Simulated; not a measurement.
A 5-atom cell of AgNbO3 (Pm-3m) from a materials database, relaxed with r2SCAN in a plane-wave code. It is cubic, Pm-3m (No. 221); a = 3.961 Å in the conventional setting, 12.43 Å³ an atom. Around Nb lie 6 O at 1.98 Å; around Ag lie 12 O at 2.80 Å; around O lie 2 Nb at 1.98 Å and 4 Ag at 2.80 Å.

The axes x, y and z are those of this cell:
```xyz
5
Lattice="3.9615 0.0000 0.0000 0.0000 3.9615 0.0000 0.0000 0.0000 3.9615" Properties=species:S:1:pos:R:3 pbc="T T T"
Nb    0.0000    0.0000    0.0000
Ag    1.9807    1.9807    1.9807
O     1.9807    0.0000    0.0000
O     0.0000    1.9807    0.0000
O     0.0000    0.0000    1.9807
```

Unstrained: PBE gives an indirect gap of 1.453 eV, from M to X; the least direct gap is 1.640 eV at X. With r2SCAN the valence top lies at M and the conduction bottom at X, 1.805 eV higher; the smallest vertical gap, at X, is 1.990 eV. With HSE06 the valence top lies at M and the conduction bottom at X, 2.700 eV higher; the smallest vertical gap, at X, is 3.006 eV. Meshes: PBE 6×6×6, r2SCAN 6×6×6, HSE06 4×4×4. Strains are changes of length per length, and xy shears are angles. After each strain the atoms were relaxed again with r2SCAN in this cell and within any symmetry left, so distortions that break it or need a larger cell weren't tested; points keep the names that they have in the unstrained zone. The values are computed, spin-unpolarised, and not measurements.

(1) Estimate what xy shear, engineering strain (angle) -2.49 % does to the gap.

(2) Estimate what uniaxial +2.59 % along x, other directions held does to the gap.

(3) One strain changed the r2SCAN stress by xx +6.33, yy +6.33, zz +30.37 GPa (compression positive) and the gap by -0.031 eV (PBE), -0.030 eV (r2SCAN), -0.032 eV (HSE06). Which kind of strain was it, and roughly how large?

Answers

(1) PBE: the gap goes from 1.453 to 1.441 eV (-0.012 eV). r2SCAN: the gap goes from 1.805 to 1.793 eV (-0.012 eV). HSE06: the gap goes from 2.700 to 2.686 eV (-0.014 eV). The r2SCAN energy rises by 1.5 meV an atom.

(2) PBE: the gap goes from 1.453 to 1.402 eV (-0.051 eV). r2SCAN: the gap goes from 1.805 to 1.742 eV (-0.063 eV). HSE06: the gap goes from 2.700 to 2.616 eV (-0.084 eV). The r2SCAN energy rises by 10.1 meV an atom.

(3) Uniaxial -5.32 % along z, other directions held. The pattern of the stress gives the kind; the size needs the stiffness, so it is an estimate.

The runs are scalar-relativistic, without spin-orbit coupling.

The meshes of the hybrids are coarse, so their gaps aren't converged to the digits shown.

Wall-clock times with 5 atoms in the input: PBE single point (4 runs), 1.1 to 2.3 s each; r2SCAN single point (4 runs), 3 to 5.3 s each; HSE06 single point (4 runs), 26 to 35 s each. They ran on 4 threads of Arm Neoverse V1. Launch command: `dft run input.yaml --threads 4 --pin off --max-ram 4608MiB --backend cpu --events-out ev --progress --plain --runs-dir out`. Each time covers all that its run computed. The hosts were shared with other jobs. The program was a development build.
